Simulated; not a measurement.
Runs of the program on BeSe. Symmetry: F-43m, No. 216, cubic system. Conventional cell: a = 5.070 Å, b = 5.070 Å, c = 5.070 Å, α = 90.00°, β = 90.00°, γ = 90.00°. Around Se (site symmetry -43m) lie 4 Be at 2.20 Å. Be (site symmetry -43m) is surrounded by 4 Se at 2.20 Å.

```tsv
level	gap on the mesh (eV)	pressure (GPa)	relaxed volume (Å³/atom)
LDA	2.49	0.0	(a)
RPBE	2.91	0.0	17.82
PBE	2.75	0.0	17.35
BLYP	(b)	0.0	18.01
revPBE	2.87	0.0	17.71
```

Alike in all rows: task relaxation of cell and atoms; potentials or basis all-electron LAPW, scalar-relativistic; no spin polarisation; cell relaxed; k mesh 9 × 9 × 9; smearing fermi-dirac 0.05 eV; basis error allowed 0.001 eV/atom.

Task: Estimate the missing entries.

Result: (a) 16.40; (b) 3.07.

Caveats: an odd mesh through Γ misses points on the zone boundary, where band edges often lie.

A k mesh can miss the band edges, and the runs leave out spin-orbit coupling on Se.

Run times: 5 timed runs behind this (inputs of 2 atoms) took 43 to 66 s of wall time each (median 62 s), on one thread of AMD EPYC (Zen 3). The hosts were shared, so the times are rough. The program was a development build.
